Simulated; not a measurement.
Level of theory: DFT PBE, scalar-relativistic, plane waves, PAW. All cells share a 420 eV cutoff and Γ-centred k meshes spaced at most about 0.3 Å⁻¹ (about 0.25 or finer for metals, 2π included). Collinear spin in cells that started with moments and kept them past the coarse steps, no spin elsewhere.

These are static total energies at zero pressure. Lower structures may exist.

Task: Order these relaxed structures of FePt by energy, lowest first, with the energy over the lowest of them.
A.

Space group P4/mmm (No. 123). a = 2.729 Å, b = 2.729 Å, c = 3.765 Å, α = 90.00°, β = 90.00°, γ = 90.00°
| atom | site | symmetry | x | y | z |
| --- | --- | --- | --- | --- | --- |
| Fe | 1d | 4/mmm | 0.5000 | 0.5000 | 0.5000 |
| Pt | 1a | 4/mmm | 0.0000 | 0.0000 | 0.0000 |

B.

Space group P-6m2 (No. 187). a = 2.729 Å, b = 2.729 Å, c = 4.371 Å, α = 90.00°, β = 90.00°, γ = 120.00°
```tsv
atom	site	symmetry	x	y	z
Fe	1f	-6m2	0.6667	0.3333	0.5000
Pt	1a	-6m2	0.0000	0.0000	0.0000
```

C.

Space group Fm-3m (No. 225). a = 5.074 Å, b = 5.074 Å, c = 5.074 Å, α = 90.00°, β = 90.00°, γ = 90.00°
```tsv
atom	site	symmetry	x	y	z
Fe	4a	m-3m	0.0000	0.0000	0.0000
Pt	4b	m-3m	0.5000	0.0000	0.0000
```

D.

Space group P6_3/mmc (No. 194). a = 4.180 Å, b = 4.180 Å, c = 4.498 Å, α = 90.00°, β = 90.00°, γ = 120.00°
```
atom  site  symmetry       x       y       z
  Fe    2b      -6m2  0.0000  0.0000  0.2500
  Pt    2d      -6m2  0.3333  0.6667  0.7500
```

Result: A (0 meV/atom), B (121 meV/atom), C (563 meV/atom), D (856 meV/atom). Forms: A CuAu (L1_0) type, P4/mmm, moments up to 3.0 μB; B Fe and Pt ordered on hcp sites, P-6m2, moments up to 2.9 μB; C rock salt type, Fm-3m, moments up to 3.1 μB; D P6_3/mmc, moments up to 2.8 μB. Counting all near atoms (those within 1.25 times the shortest distance at each site): A has Fe 12, Pt 12; B has Fe 12, Pt 12; C has Fe 6, Pt 6; D has Fe 5, Pt 3.

Spin–orbit coupling, which can matter for Pt, is left out. Another magnetic order may lie lower. The P4/mmm cell at 14.0 Å³/atom was relaxed from a cell as deposited in COD. With atoms moved at random, P4/mmm came back. Other cells relaxed within their symmetry can be saddle points. Some candidate types were left out of the draw beforehand, so a known form may be missing.

Time and hardware: 4 of the runs behind this (PBE cell relaxation; inputs of 2 to 4 atoms) needed 45 s to 4.5 min of wall time each, on one thread of Arm Neoverse V2. Launch command: `dft run input.yaml --threads 1 --pin off --max-ram 2560MiB --backend cpu --events-out ev --progress --plain --runs-dir out`. The hosts were shared, and the program was a development build.
